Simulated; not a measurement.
Fe3Si: input and output of an SCF run

Fe3Si is taken as an experimental structure (space group Fm-3m), 4 atoms in the cell. The computed pressure is over 10 GPa in size, so the cell is far from the computed equilibrium volume. Source: COD entry 9015475; the sample's temperature and pressure aren't taken into account, and it need not be the stable phase.

Method: DFT, PBEsol, PAW, plane waves, scalar-relativistic (development build ahead of 0.2.0).

Input file:

```yaml
crystal:
  lattice:
    - [0.0, 2.831, 2.831]
    - [2.831, 0.0, 2.831]
    - [2.831, 2.831, 0.0]
  atoms:
    - { symbol: Fe, position: [0.5, 0.5, 0.5] }
    - { symbol: Fe, position: [0.25, 0.25, 0.25] }
    - { symbol: Fe, position: [0.75, 0.75, 0.75] }
    - { symbol: Si, position: [0.0, 0.0, 0.0] }
hamiltonian:
  xc: pbesol
  pseudopotentials: { kind: paw }
basis:
  ecutwfc: 420
kpoints:
  mp_grid: { grid: [8, 8, 8] }
scf:
  occupations: { method: fermi_dirac, width: 0.1 }
  lower_state_search: "off"
output:
  forces: true
  stress: true
  write_density: true
  write_potential: true
  elf: true
  volumetric_format: npy
```

Command:
```sh
dft run input.yaml --threads 2 --pin off --max-ram 5120MiB --backend cpu --events-out ev --progress --plain --runs-dir out
```

What the program printed (shortened):

```
Pseudopotentials: kind: paw
Pseudopotential: Fe, paw, valence charge 16, recommended cutoff 420 eV (normal), Fe.paw
Pseudopotential: Si, paw, valence charge 4, recommended cutoff 420 eV (normal), Si.paw
Functional definition: PBEsol
Crystal: 4 atoms, lattice volume = 45.378 Å³
Basis set: ecut = 420 eV, 893 PW (Γ), exchange–correlation on 54×54×54 points (8 copies of the dense FFT grid, shifted against one another)
Bands: 32, of which v1, the nominal top of the filled ones, is band 26 counted from 1 (25 counted from 0)
Symmetry: 48 space group operations
Space group: Fm-3m (ITA 225), of the structure as read, at distance tolerance 3.6e-5 Å
k-points: 29 of 512
Non-local potential: Fe, projectors of the file, l = 0: 3, l = 1: 2, l = 2: 3, l = 3: 1
Non-local potential: Si, projectors of the file, l = 0: 2, l = 1: 2, l = 2: 2
PAW frozen core: Fe, regenerated for the run's functional, and the local potential with it (the file was generated under x = pbe(κ = 0.804, μ = 0.2195149727645171), c = pbe(β = 0.06672455060314922))
PAW frozen core: Si, regenerated for the run's functional, and the local potential with it (the file was generated under x = pbe(κ = 0.804, μ = 0.2195149727645171), c = pbe(β = 0.06672455060314922))
Initial density: superposition of atomic densities (neutral atoms: chi_scale 0, normalization atom), corrected by the library's trained network
Initial wavefunctions: pseudopotential atomic-orbital guess
Functional: x = pbesol(κ = 0.804, μ = 0.12345679012345678), c = pbesol(β = 0.046)
SCF iter   1: F=—  HF=-13968.551337 eV  |F-HF|=—  |Δ(HF+E_count)|=         —  Δρ=1.55e-2  dr2=6.51e-2  ethr=1.77e-3  ⟨swp⟩=5.1  Hψ=3454  notcnv=0
preconditioner: auto → Kerker (q_TF=auto, 2.791 Å⁻¹)  [metal: Δε(μ)=0.015 eV  Ē_g=4.550 eV  σ=0.100 eV  W_gap=0.04  n_scr=14 (ndim 8)  ℏωp=29.2 eV  f_vac=0.000  D(μ)=11.31/eV (n_scr^D=258)]
SCF iter   2: F=—  HF=-13968.539763 eV  |F-HF|=—  |Δ(HF+E_count)|=   1.16e-2  Δρ=3.46e-3  dr2=3.50e-3  ethr=1.25e-4  ⟨swp⟩=2.2  Hψ=1640  notcnv=0
SCF iter   3: F=—  HF=-13968.539163 eV  |F-HF|=—  |Δ(HF+E_count)|=   6.00e-4  Δρ=1.30e-3  dr2=6.23e-4  ethr=6.72e-6  ⟨swp⟩=1.1  Hψ=932  notcnv=0
SCF iter   4: F=—  HF=-13968.539043 eV  |F-HF|=—  |Δ(HF+E_count)|=   1.20e-4  Δρ=3.08e-4  dr2=3.96e-5  ethr=1.20e-6  ⟨swp⟩=2.0  Hψ=1139  notcnv=0
SCF iter   5: F=—  HF=-13968.539030 eV  |F-HF|=—  |Δ(HF+E_count)|=   1.31e-5  Δρ=6.76e-5  dr2=2.77e-6  ethr=7.62e-8  ⟨swp⟩=2.1  Hψ=1270  notcnv=0
SCF iter   6: F=—  HF=-13968.539030 eV  |F-HF|=—  |Δ(HF+E_count)|=   3.04e-7  Δρ=2.20e-5  dr2=1.28e-7  ethr=5.32e-9  ⟨swp⟩=1.9  Hψ=1007  notcnv=0
SCF iter   7: F=-13968.539030 eV  HF=-13968.539030 eV  |F-HF|=2.61e-9  |Δ(HF+E_count)|=   2.38e-8  Δρ=3.48e-6  dr2=3.56e-9  ethr=1.92e-10  ⟨swp⟩=7.2  Hψ=5675  notcnv=0
SCF 1 converged in 7 iterations: F = -13968.539030 eV  dr2 = 3.56e-9
  greatest PAW one-centre occupation: 1.000 electrons in one spin orbital (limit 2), on the Fe atom at site 2 (counted from 0), in its partial waves of l = 0
SCF converged after 7 iterations
Free energy (F): -13968.539030 eV
Harris-Foulkes:  -13968.539030 eV  (|F-HF|=2.61e-9)
Internal energy: -13968.184485 eV  (E = F + TS)
E sigma→0 (E₀):  -13968.361757 eV
Entropy (-TS):   -0.354545 eV (-88.636 meV/atom)
Fermi energy:    17.458940 eV
--- Per-component energies (eV) ---
  E_band       = -646.145466
  E_kinetic    = 1103.597915
  E_local      = -7122.907262  (includes V_loc(G=0)·N_el)
  E_nonlocal   = 676.480877
  E_hartree    = 3045.630266
  E_xc         = -409.187468
  E_vxc        = -505.387116  (∫ρ·V_xc dr)
  E_paw        = -4499.421504  (= ΣΔE_a)
  E_vpaw       = -889.187906  (= ΣTr[D̂ρ^β])
  E_aug_tail   = 0.002611  (compensation charges beyond the density's cutoff)
  E_ewald      = -6762.949085
  E_core_change = 0.569166  (= ΣΔE_core)
  E_smearing   = -0.354545  (= −TS)
  E_closure    = -0.000000  (closes the sum)
  Σ components = -13968.539030   (vs F -13968.539030, Δ=0.00e0)
--- Forces (eV/Å), atoms counted from 1 ---
  atom   1  Fe     0.00000000    -0.00000000    -0.00000000
  atom   2  Fe     0.00000000     0.00000000     0.00000000
  atom   3  Fe    -0.00000000    -0.00000000     0.00000000
  atom   4  Si    -0.00000000     0.00000000     0.00000000
  max |Σ_I F_I| component: 1.39e-17 eV/Å
--- Stress (GPa, compression-positive) ---
      -22.616291       0.000000       0.000000
       -0.000000     -22.616291       0.000000
       -0.000000       0.000000     -22.616291
  P = ⅓ Tr σ = -22.6163 GPa (-226.163 kbar)
--- Band table (eV; the first three rows and the last of 29) ---
  k-point 0: bands = ["-69.2649", "-69.2147", "-69.1497", "-35.5191", "-35.5191", "-35.5191", "-35.4717", "-35.4717", "-35.4717", "-35.2934", "-35.2934", "-35.2934", "5.9715", "13.3459", "13.3459", "13.3459", "13.6707", "13.6707", "15.1691", "15.1691", "15.1691", "17.1268", "17.1268", "17.1268", "17.5447", "17.5447", "17.6586", "17.6586", "20.9011", "21.5697", "21.5697", "21.5697"]
  k-point 1: bands = ["-69.2618", "-69.2154", "-69.1521", "-35.5314", "-35.5275", "-35.5275", "-35.4647", "-35.4647", "-35.4522", "-35.3012", "-35.2920", "-35.2920", "6.1832", "13.0941", "13.2333", "13.2333", "13.9331", "13.9331", "15.0809", "15.1386", "15.1386", "16.8592", "16.9543", "16.9543", "17.5179", "17.5179", "17.6929", "17.6929", "20.4958", "21.4885", "21.4885", "21.6028"]
  k-point 2: bands = ["-69.2534", "-69.2173", "-69.1586", "-35.5423", "-35.5423", "-35.5403", "-35.4535", "-35.4535", "-35.4301", "-35.3161", "-35.2886", "-35.2886", "6.7878", "12.3511", "13.1657", "13.1657", "14.3833", "14.3833", "14.7946", "15.0879", "15.0879", "16.5323", "16.5863", "16.5863", "17.4741", "17.4741", "17.6726", "17.6726", "19.3848", "21.2613", "21.3696", "21.3696"]
  k-point 28: bands = ["-69.2234", "-69.2234", "-69.1824", "-35.6047", "-35.5357", "-35.5357", "-35.4827", "-35.4046", "-35.4044", "-35.3074", "-35.3074", "-35.2772", "8.8537", "11.9072", "11.9072", "12.9818", "14.1446", "14.9592", "14.9592", "15.1545", "15.6899", "15.6899", "16.1678", "16.5228", "17.0957", "17.2528", "17.3618", "17.3618", "18.0049", "18.0049", "18.1398", "23.6695"]
```

Among 14 converged runs of this cell from various starts and settings, this end is 236 meV/atom above the lowest found (ferromagnetic, site moments Fe1 2.54, Fe2 1.33, Fe3 1.33 μB, total 5.06 μB per cell, no gap on the k-mesh).

The run took 1.4 s on 2 threads of AMD EPYC 7B13 (Zen 3) (shared host), peak memory 0.4 GiB.
